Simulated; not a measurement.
CsHgF₃ (started from an entry of an open crystallographic database), relaxed with r2SCAN in a PAW code. Space group Pm-3m (No. 221), cubic; conventional cell a = 4.585 Å, 19.28 Å³ an atom. Cs is surrounded by 12 F at 3.24 Å; Hg is surrounded by 6 F at 2.29 Å; F is surrounded by 2 Hg at 2.29 Å and 4 Cs at 3.24 Å.

The axes x, y and z are those of this cell:
```xyz
5
Lattice="4.5854 0.0000 0.0000 0.0000 4.5854 0.0000 0.0000 0.0000 4.5854" Properties=species:S:1:pos:R:3 pbc="T T T"
Cs    0.0000    0.0000    0.0000
Hg    2.2927    2.2927    2.2927
F     0.0000    2.2927    2.2927
F     2.2927    0.0000    2.2927
F     2.2927    2.2927    0.0000
```

Unstrained: The HSE06 gap is indirect, 2.430 eV (M to Γ), below the direct gap of 4.852 eV at Γ. Meshes: HSE06 4×4×4. Strains are changes of length per length. After each strain the atoms were relaxed again with r2SCAN in this cell and within any symmetry left, so distortions that break it or need a larger cell weren't tested; points keep the names that they have in the unstrained zone. (Simulation; spin polarisation is off.)

(1) Apply uniaxial +3.68 % along y, other directions held. How far does the gap move, against the unstrained cell?

(2) Estimate what uniaxial +0.71 % along z, other directions held does to the gap.

(3) For epitaxial +5.0 % in the xy plane, how far does the free direction move, and what happens to the gap?

(4) Order the strained cells by their HSE06 gap, smallest first.
A. uniaxial +0.71 % along z, other directions held
B. epitaxial +5.0 % in the xy plane
C. uniaxial +3.68 % along y, other directions held

Answers

(1) HSE06: the gap goes from 2.430 to 2.315 eV (-0.115 eV).

(2) HSE06: the gap goes from 2.430 to 2.406 eV (-0.024 eV).

(3) The normal strain at zero normal stress is -3.58 %, 0.72 of the in-plane strain with the sign turned. HSE06: the gap goes from 2.430 to 2.222 eV (-0.208 eV); the edges move from M → Γ to R → Γ.

(4) B (2.22 eV), C (2.32 eV), A (2.41 eV).

Spin-orbit coupling is left out; in compounds of Pb, Bi, Tl or Hg it can lower a gap by up to about 1 eV, split its edges or invert the bands.

The meshes of the hybrids are coarse, so their gaps aren't converged to the digits shown.

Run times: 4 timed runs behind this (HSE06 single point; inputs of 5 atoms) took 26 to 38 s of wall time each, on 4 threads of Arm Neoverse V2. Launch command: `dft run input.yaml --threads 4 --pin off --max-ram 4608MiB --backend cpu --events-out ev --progress --plain --runs-dir out`. The hosts were shared, so the times are rough. The program was a development build.
